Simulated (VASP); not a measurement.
The system is GaP.

```xyz
4
Lattice="3.8417 0.0000 0.0000 -1.9209 3.3270 0.0000 0.0000 0.0000 6.3329" Properties=species:S:1:pos:R:3 pbc="T T T"
Ga    0.0000    2.2180    0.0003
Ga    1.9209    1.1090    3.1668
P     0.0000    2.2180    2.3682
P     1.9209    1.1090    5.5346
```

Measurements of this composition are mostly on another form, of space group No. 216.

| Property | Result |
| --- | --- |
| Program | VASP 6.6.1 |
| Task | relaxation of cell and atoms |
| Functional | PW91 |
| Potentials or basis | VASP PAW PBE potentials, release 64 (Ga_d, P) |
| Cutoff | 600 eV |
| k mesh | 8 × 8 × 4 |
| Occupations | fermi-dirac, width 0.05 eV |
| Spin | no spin polarisation |

At the start: pressure 2.3 GPa; volume 20.24 Å³/atom.

Where does the relaxation end?

Over 3 steps the energy falls by 4.4 meV/atom and the volume is 20.85 Å³/atom (+3.0 %); space group P6_3mc (No. 186, to 0.05 Å).

Step by step:
| step | energy change (eV) | largest force (eV/Å) | pressure (GPa) | volume (Å³) |
| --- | --- | --- | --- | --- |
| 1 | 0.0000 | 0.0033 | 2.34 | 80.94 |
| 2 | -0.0143 | 0.0140 | -0.89 | 84.45 |
| 3 | -0.0176 | 0.0087 | -0.05 | 83.39 |

Final structure:
```
Ga P
1.0
     3.88001    0.00000    0.00000
    -1.94001    3.36019    0.00000
     0.00000    0.00000    6.39580
Ga P
2 2
Direct
  0.33333 0.66667 0.00007
  0.66667 0.33333 0.50007
  0.33333 0.66667 0.37393
  0.66667 0.33333 0.87393
```

Caveat: the PAW data sets were made with another functional, which shifts forces and pressure a little.

Cost: the PW91 cell relaxation behind this (4 atoms in its input) needed 2.1 min of wall time on one MPI rank of Intel Xeon Platinum 8488C (Sapphire Rapids). Command: `mpirun -np 1 vasp_std > vasp.out`. The host was shared, so the time is rough.
